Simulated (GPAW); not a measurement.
A run of GPAW 26.7.0:

The input run.py:

```python
from ase import Atoms
from ase.dft.bandgap import bandgap
from ase.io import write
from ase.units import GPa
from gpaw import GPAW, PW

atoms = Atoms(['Fe', 'O', 'O'],
              cell=[[1.4958539147, 0.8636316603, 4.9211385085],
                    [-1.4958539147, 0.8636316603, 4.9211385085],
                    [0.0, -1.7272633207, 4.9211385085]],
              scaled_positions=[[0.5, 0.5, 0.5],
                                [0.232084, 0.232084, 0.232084],
                                [0.767916, 0.767916, 0.767916]],
              pbc=True)
atoms.set_initial_magnetic_moments([3.0, 0.0, 0.0])

calc = GPAW(mode=PW(800),
            xc='LDA',
            kpts={'size': (7, 7, 7), 'gamma': True},
            occupations={'name': 'fermi-dirac', 'width': 0.05},
            nbands=21,
            convergence={'density': 1e-05, 'energy': 1e-05},
            maxiter=150,
            txt='gpaw.txt')
atoms.calc = calc
energy = atoms.get_potential_energy()
forces = atoms.get_forces()
stress = atoms.get_stress()
calc.write('gs.gpw')
write('result.traj', atoms)
print(f'Energy: {energy:.6f} eV')
print('Forces (eV/A):')
print(forces.round(4))
print('Stress (GPa):', (stress / GPa).round(3))
print('Moments:', calc.get_magnetic_moments().round(3))
print('Fermi level:', round(calc.get_fermi_level(), 4), 'eV')
print(f'Gap: {bandgap(calc)[0]:.4f} eV, direct: {bandgap(calc, direct=True)[0]:.4f} eV')

path = atoms.cell.bandpath('GLB1,BZGX,QFP1Z,LP', npoints=80, eps=1e-4)
bs_calc = calc.fixed_density(kpts=path, symmetry='off', nbands=32,
                             convergence={'bands': 'CBM+6.0', 'eigenstates': 1e-6}, txt='bands.txt')
bs = bs_calc.band_structure()
bs.write('bs.json')
print(f'Gap on the path: {bandgap(bs_calc)[0]:.4f} eV')
```

Potentials or basis: the program's PAW data sets (release 1.2.1) made for this functional, pw.

Run with:

```console
$ OMP_NUM_THREADS=1 python run.py
```

Hardware: 1 thread of Arm Neoverse V1, on a shared host.

How long does it take, and how much memory?

It took 8.9 min on 1 thread of Arm Neoverse V1, on a shared host, peak memory 0.54 GiB. Counts: scf iterations 20, plane waves 1975, bands 21, k points 44.
